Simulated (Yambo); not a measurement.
# TiSi (Amm2) in Yambo: further runs, part 2 of 3

Yambo 5.3.0. The steps go on from the part before.

**3. Optical spectrum, PBEsol (cell squeezed)**

The input, optics1.in:

```
optics
chi
Chimod= "HARTREE"
% BndsRnXd
 1 | 33 |
%
NGsBlkXd= 3 Ry
% LongDrXd
 1 | 0 | 0 |
%
% QpntsRXd
 1 | 1 |
%
% EnRngeXd
 0 | 20 | eV
%
% DmRngeXd
 0.1 | 0.1 | eV
%
ETStpsXd= 200
```

The input, scf.in:

```
&CONTROL
  calculation = 'scf'
  prefix = 'pwscf'
  outdir = './tmp'
  pseudo_dir = './pseudo'
/
&SYSTEM
  ibrav = 0
  nat = 2
  ntyp = 2
  ecutwfc = 84
  nbnd = 14
  occupations = 'smearing'
  smearing = 'fd'
  degauss = 0.00367493
  force_symmorphic = .true.
/
&ELECTRONS
  conv_thr = 4d-10
  electron_maxstep = 120
  mixing_beta = 0.5
/
ATOMIC_SPECIES
Ti    47.8670 Ti.upf
Si    28.0850 Si.upf
CELL_PARAMETERS angstrom
   3.6404719349    0.0000000000    0.0000000000
   0.0000000000    1.7313287763    2.0502303494
   0.0000000000   -1.7313287763    2.0502303494
ATOMIC_POSITIONS crystal
Ti     0.0000000000    0.0448360000    0.0448360000
Si     0.5000000000    0.5566640000    0.5566640000
K_POINTS automatic
8 10 10 0 0 0
```

The input, nscf.in:

```
&CONTROL
  calculation = 'nscf'
  prefix = 'pwscf'
  outdir = './tmp'
  pseudo_dir = './pseudo'
/
&SYSTEM
  ibrav = 0
  nat = 2
  ntyp = 2
  ecutwfc = 84
  nbnd = 68
  occupations = 'smearing'
  smearing = 'fd'
  degauss = 0.00367493
  force_symmorphic = .true.
/
&ELECTRONS
  conv_thr = 1d-08
  diago_full_acc = .true.
  diago_thr_init = 1d-06
/
ATOMIC_SPECIES
Ti    47.8670 Ti.upf
Si    28.0850 Si.upf
CELL_PARAMETERS angstrom
   3.6404719349    0.0000000000    0.0000000000
   0.0000000000    1.7313287763    2.0502303494
   0.0000000000   -1.7313287763    2.0502303494
ATOMIC_POSITIONS crystal
Ti     0.0000000000    0.0448360000    0.0448360000
Si     0.5000000000    0.5566640000    0.5566640000
K_POINTS automatic
4 4 4 0 0 0
```

Potentials or basis: PseudoDojo 0.4.1 SR PBEsol standard.

Started as:

```sh
OMP_NUM_THREADS=1 pw.x -in scf.in > scf.out
OMP_NUM_THREADS=1 pw.x -in nscf.in > nscf.out
cd tmp/pwscf.save; p2y; mv SAVE ../..; cd ../..
OMP_NUM_THREADS=1 yambo
OMP_NUM_THREADS=1 yambo -F optics1.in -J optics1 -C optics1_out
```

Yambo's report:

```text
[... sections 02.01 to 02.04 as in the set-up run ...]

[... 5 lines left out ...]
  [X] Bosonic    Temperature                        :  0.258606E-1   300.100    [eV K]
  [X] Finite Temperature mode                       : yes
  [X] El. density                                   :  0.61908E+24 [cm-3]
  [X] Fermi Level                                   :  15.33009 [eV]

  [X] === Gaps and Widths ===
  [X] Conduction Band Min                           :  15.33009 [eV]
  [X] Valence Band Max                              :  15.33009 [eV]
  [X] Filled Bands                                  :   7
  [X] Metallic Bands                                :   8  10
  [X] Empty Bands                                   :   11   68

  [X] === Metallic Characters ===
  [X] N of el / N of met el                         :  16.00000   2.04549
  [X] Average metallic occ.                         :  0.170458

  [WARNING] [X] Metallic system

 [03] Transferred momenta grid and indexing
 ==========================================

 IBZ Q-points                                      :  21
 BZ  Q-points                                      :   64

 K/Q-points units:
 rlu = crystal or reduced units; cc = cartesian coordinates; iku = interal k-units

 Q [ 1]         [rlu]:  0.000000  0.000000  0.000000
 Q [ 2]         [rlu]:   0.0000      0.55329E-17  0.25000
 Q [ 3]         [rlu]:   0.0000     -0.11066E-16 -0.50000
 Q [ 4]         [rlu]:  0.000000  0.250000  0.250000
 Q [ 5]         [rlu]:  0.000000  0.250000  0.500000
 Q [ 6]         [rlu]:  0.000000  0.250000 -0.250000
 Q [ 7]         [rlu]:  0.000000 -0.500000 -0.500000
 Q [ 8]         [rlu]:  0.250000  0.000000  0.000000
 Q [ 9]         [rlu]:  0.25000      0.55329E-17  0.25000
 Q [10]         [rlu]:  0.25000     -0.11066E-16 -0.50000
 Q [11]         [rlu]:  0.250000  0.250000  0.250000
 Q [12]         [rlu]:  0.250000  0.250000  0.500000
 Q [13]         [rlu]:  0.250000  0.250000 -0.250000
 Q [14]         [rlu]:  0.250000 -0.500000 -0.500000
 Q [15]         [rlu]: -0.500000  0.000000  0.000000
 Q [16]         [rlu]: -0.50000      0.55329E-17  0.25000
 Q [17]         [rlu]: -0.50000     -0.11066E-16 -0.50000
 Q [18]         [rlu]: -0.500000  0.250000  0.250000
 Q [19]         [rlu]:  0.500000  0.250000  0.500000
 Q [20]         [rlu]: -0.500000  0.250000 -0.250000
 Q [21]         [rlu]: -0.500000 -0.500000 -0.500000

 [04] Dipoles
 ============

  [04.01] Setup: observables and procedures
  =========================================

  [WF-Oscillators/G space/Transverse up loader] Normalization (few states)  min/max  :  0.15613E-16   1.0000

  [WR./optics1//ndb.dipoles]------------------------------------------------------
   Brillouin Zone Q/K grids (IBZ/BZ)                :   21   64   21   64
   RL vectors                                       :  2997 [WF]
   Fragmentation                                    : yes
   Electronic Temperature                           :  300.1000 [K]
   Bosonic    Temperature                           :  300.1000 [K]
   DIP band range                                   :    1   33
   DIP band range limits                            :  10   8
   DIP e/h energy range                             : -1.000000 -1.000000 [eV]
   RL vectors in the sum                            :  2997
   [r,Vnl] included                                 : yes
   Bands ordered                                    : yes
[... 7 lines left out ...]
  [WARNING] In case H contains other non local terms, these are neglected

 [05] Optics
 ===========

 [X-CG] R(p) Tot o/o(of R):   4229  13418    100

 [WARNING] The system is a metal but Drude term not included.
```

Wall time 49 s (1 thread of AMD EPYC 7R13 (Zen 3), shared host); peak memory 0.32 GiB.

What came out:

```
Band gap on the k mesh, mean-field level : none (metal or under the smearing width)
```

Dielectric function (along the field direction of the input):
```
energy (eV)  real part  imaginary part
       0.40    -145.31          139.89
       0.90      -7.26           13.75
       1.41       5.77           31.07
       1.91      29.06           41.29
       2.41     -11.98           19.56
       2.91      -2.06           28.30
       3.42      -9.62           12.31
       3.92       0.38           12.72
       4.42      -6.26            8.75
       4.92       1.42            9.67
       5.43      -3.92           12.62
       5.93      -1.27            6.07
       6.43       1.89            6.41
       6.93      -7.34            8.14
       7.44      -0.98           11.96
       7.94      -5.41            6.37
       8.44      -5.86            7.31
       8.94      -0.48           10.94
       9.45      -2.89            4.53
       9.95      -5.37            2.38
      10.45      -3.29            2.09
      10.95      -4.16            1.53
      11.46      -3.61            1.73
      11.96      -2.05            0.98
      12.46      -1.62            1.22
      12.96      -1.67            1.33
      13.47      -1.92            0.53
      13.97      -0.94            0.96
      14.47      -1.58            0.73
      14.97      -0.63            0.95
      15.48      -1.19            0.36
      15.98      -0.74            0.41
      16.48      -0.25            0.77
      16.98      -0.75            0.99
      17.49      -0.72            0.18
      17.99      -0.52            0.18
      18.49      -0.34            0.22
      18.99      -0.27            0.20
      19.50      -0.23            0.14
      20.00      -0.04            0.12
```

Caveat: the k mesh is coarse (spacing up to 0.59 Å⁻¹), so the values aren't converged; the intraband (Drude) term of the metal is left out; the ground state has no gap, which makes the many-body step unreliable; spectra need much finer meshes, so this one isn't converged; these spectra lack excitons.

**4. Optical spectrum by the Bethe-Salpeter equation, PBEsol (cell squeezed)**

The input, bse2.in:

```
optics
bse
bss
rim_cut
em1s
RandQpts= 1000000
RandGvec= 50 RL
Chimod= "HARTREE"
% BndsRnXs
 1 | 33 |
%
NGsBlkXs= 5 Ry
% LongDrXs
 1 | 0 | 0 |
%
BSKmod= "SEX"
BSEmod= "retarded"
BSSmod= "d"
% BSEQptR
 1 | 1 |
%
% BSEBands
 6 | 12 |
%
BSENGexx= 20 Ry
BSENGBlk= 5 Ry
% BEnRange
 0 | 20 | eV
%
% BDmRange
 0.1 | 0.1 | eV
%
BEnSteps= 200
% BLongDir
 1 | 0 | 0 |
%
BSEprop= "abs"
WRbsWF
```

scf.in is that of step 3.

nscf.in is that of step 3.

Potentials or basis: PseudoDojo 0.4.1 SR PBEsol standard.

Started as:

```sh
OMP_NUM_THREADS=1 pw.x -in scf.in > scf.out
OMP_NUM_THREADS=1 pw.x -in nscf.in > nscf.out
cd tmp/pwscf.save; p2y; mv SAVE ../..; cd ../..
OMP_NUM_THREADS=1 yambo
mkdir -p bse2; ln -s $PWD/g0w00/ndb.RIM bse2/
OMP_NUM_THREADS=1 yambo -F bse2.in -J bse2 -C bse2_out
OMP_NUM_THREADS=1 ypp -J bse2 -C bse2_out -e s -b 1
```

Yambo's report:

```text
[... sections 02.01 to 02.04 as in the set-up run ...]

[... 5 lines left out ...]
  [X] Bosonic    Temperature                        :  0.258606E-1   300.100    [eV K]
  [X] Finite Temperature mode                       : yes
  [X] El. density                                   :  0.61908E+24 [cm-3]
  [X] Fermi Level                                   :  15.33009 [eV]

  [X] === Gaps and Widths ===
  [X] Conduction Band Min                           :  15.33009 [eV]
  [X] Valence Band Max                              :  15.33009 [eV]
  [X] Filled Bands                                  :   7
  [X] Metallic Bands                                :   8  10
  [X] Empty Bands                                   :   11   68

  [X] === Metallic Characters ===
  [X] N of el / N of met el                         :  16.00000   2.04549
  [X] Average metallic occ.                         :  0.170458

  [WARNING] [X] Metallic system

 [03] Transferred momenta grid and indexing
 ==========================================

 [BZ sampling] Q-grid is User defined and/or read from the database

 IBZ Q-points                                      :  21
 BZ  Q-points                                      :   64

 K/Q-points units:
 rlu = crystal or reduced units; cc = cartesian coordinates; iku = interal k-units

 Q [ 1]         [rlu]:  0.000000  0.000000  0.000000
 Q [ 2]         [rlu]:   0.0000      0.55329E-17  0.25000
 Q [ 3]         [rlu]:   0.0000     -0.11066E-16 -0.50000
 Q [ 4]         [rlu]:  0.000000  0.250000  0.250000
[... 212 lines left out ...]
     [RIM] Random points                              :  1000000 [col]
     [SOC] Perturbative SOC                           : no
     [K] Kernel long-range exchange                   : BAR

    [07.01.05.03] Wave-Function Phases
    ==================================

    [BSE] WF phases found       :  71.42857 [o/o]

   [07.01.06] BSE solver(s) @q1
   ============================

   [07.01.07] Diago Solver @q1
   ===========================

   [WR./bse2//ndb.BS_diago_Q1]-----------------------------------------------------
    BS kernel          energies                      : Perdew, Burke & Ernzerhof SOL(X)+Perdew, Burke & Ernzerhof SOL(C)
    [K] Identifier                                   :   8167
    [K] Dimension                                    :   830
    [K] Bands                                        :   6  12
    [K] Exchange                                     : yes [res]
    [K] Correlation                                  : yes [res]
    [K] Kernel`s coupling                            : no
    [K] Exchange                                     : no [cpl]
    [K] Correlation                                  : no [cpl]
    [K] W interaction is bare                        : no
    [K] ALDA kernel in R-space                       : no
    [K] RL vectors                                   :  269 [exchange]
    [K] RL vectors                                   :   41 [correlation]
    [K] E/h energy range                             : -1.000000 -1.000000 [eV]
    [K] Coupling range                               :  100.0000  100.0000 [o/o]
    [W] Interaction is diagonal                      : no
    [W] Matrix size                                  :   41
    [W] Bands                                        :    1   33
    [W] e/h energy range                             : -1.000000 -1.000000 [eV]
    [W] Poles                                        :  100.0000 [o/o]
    [W] RL vectors in the sum                        :  2997
    [W] [r,Vnl] included                             : yes
    [W] Field direction                              :  0.100000E-4   0.00000      0.00000
    [W] Coulomb Cutoff                               : none
    [W] Hxc Kernel                                   : HARTREE
    [RIM] RL components                              :   53 [col]
    [RIM] Random points                              :  1000000 [col]
    [SOC] Perturbative SOC                           : no
    [K] Kernel long-range exchange                   : BAR
    [BSS] Eigenstates included                       : yes
    [BSS] Field direction                            :  0.100000E-4   0.00000      0.00000
    [BSS] Eigenstates computed                       :   830
    [BSS] Number of BSE matrices                     :  1
```

o-bse2.eps_q1_diago_bse:

```text
# Absorption @ Q(1):   1.00000000      0.00000000      0.00000000    [q->0 direction]
#
[... 52 lines left out ...]
#
        0.000000           0.000000           671.8261           0.000000           702.8018
        0.100503           309.5281           677.1536           352.7772           694.4337
        0.201005           759.5992           253.6266           770.0853           176.1779
        0.301508           389.1316          -210.8663           353.1681          -213.6512
        0.402010           150.0150          -154.3083           138.2952          -147.5119
        0.502513           82.54871          -88.82664           77.27547          -85.18990
[... 192 lines left out ...]
        19.89950           0.008476           0.216104           0.008066           0.253124
        20.00000           0.008335           0.224551           0.007933           0.261162
#
```

It took 85 s on 1 thread of AMD EPYC 7R13 (Zen 3), shared host; peak memory 0.32 GiB.

Results:

```yaml
Band_gap_on_the_k_mesh_mean-field_level: none (metal or under the smearing width)
```

Dielectric function (along the field direction of the input):
| energy (eV) | real part | imaginary part |
| --- | --- | --- |
| 0.50 | -88.83 | 82.55 |
| 1.11 | 14.02 | 13.92 |
| 1.81 | 19.34 | 24.87 |
| 2.51 | -9.84 | 14.59 |
| 3.12 | -0.43 | 20.96 |
| 3.82 | -1.49 | 8.20 |
| 4.52 | -5.54 | 6.00 |
| 5.13 | -1.66 | 10.53 |
| 5.83 | -4.91 | 10.47 |
| 6.53 | 1.02 | 8.37 |
| 7.14 | -5.99 | 4.30 |
| 7.84 | -5.83 | 1.69 |
| 8.54 | -7.77 | 3.16 |
| 9.15 | -6.19 | 1.53 |
| 9.85 | -3.63 | 0.23 |
| 10.55 | -2.77 | 0.82 |
| 11.26 | -2.10 | 0.09 |
| 11.86 | -1.65 | 0.06 |
| 12.56 | -1.27 | 0.05 |
| 13.27 | -0.97 | 0.04 |
| 13.87 | -0.77 | 0.03 |
| 14.57 | -0.57 | 0.03 |
| 15.28 | -0.41 | 0.02 |
| 15.88 | -0.29 | 0.02 |
| 16.58 | -0.17 | 0.02 |
| 17.29 | -0.07 | 0.01 |
| 17.89 | 0.01 | 0.01 |
| 18.59 | 0.09 | 0.01 |
| 19.30 | 0.16 | 0.01 |
| 20.00 | 0.22 | 0.01 |

Caveat: the k mesh is coarse (spacing up to 0.59 Å⁻¹), so the values aren't converged; the intraband (Drude) term of the metal is left out; the ground state has no gap, which makes the many-body step unreliable; the transitions start from uncorrected Kohn-Sham levels, so peaks lie too low; exciton energies and binding change strongly with the k mesh and aren't converged on this one; spectra need much finer meshes, so this one isn't converged.

(Continued in part 3 of 3.)
